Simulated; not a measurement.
**SnSe: what a change of element does**

Computed with an electronic-structure code (plane waves, PAW, 420 eV cutoff): PBE, scalar-relativistic, spin polarisation where moments were expected, Gaussian smearing of 0.05 eV.

SnSe was relaxed to zero pressure in the COD cell structure.

It takes space group Fm-3m (No. 225, cubic). The conventional cell has a = 6.061 Å, b = 6.061 Å, c = 6.061 Å, α = 90.00°, β = 90.00°, γ = 90.00°. Sn (site symmetry m-3m) has 6 Se at 3.03 Å as nearest neighbours. Se (site symmetry m-3m) is surrounded by 6 Sn at 3.03 Å. Neighbours are those within 15 % of a site's shortest distance, so a longer bond may be listed from one end only.

Results for SnSe: a (Å) 6.061, V (Å³/atom) 27.83, shortest unlike bond (Å) 3.03, gap (eV) 0.18, B0 (GPa) 49, E_f (eV/atom) -0.45.

Task: All Se is replaced by As and the cell relaxed again in the same space group. What comes out?

Result: SnAs: a (Å) 5.805, V (Å³/atom) 24.45, shortest unlike bond (Å) 2.90, gap (eV) metal, B0 (GPa) 64, E_f (eV/atom) -0.07.

The volume changes by −12.2 %, or −4.2 % in mean length, and the shortest unlike bond by -0.13 Å. The bulk modulus goes from 48.6 to 63.9 GPa. The formation energy moves by 0.38 eV/atom, so SnSe is the more strongly bound against its own elements.

The gaps are differences of one-electron levels. Semilocal functionals put them too low, often by a third to a half, so a small gap or a slight overlap here can be a sizeable gap in the solid. E_f is the formation energy from the elements run alike, at 0 K, without zero-point energy or dispersion between the molecules, chains or layers of the solid elements; it is good to about 0.01 eV/atom as a calculation.

All runs used the PAW datasets of the set soft_2.

Timing: 10 of the runs behind this (PBE single point; inputs of 2 atoms) took 0.61 to 4.9 s of wall time each (median 0.88 s), on 4 threads of Arm Neoverse V2. Launch command: `dft run input.yaml --threads 4 --pin off --max-ram 7168MiB --backend cpu --events-out ev --progress --plain --runs-dir out`. The hosts were shared, so the times are rough. The program was a development build.
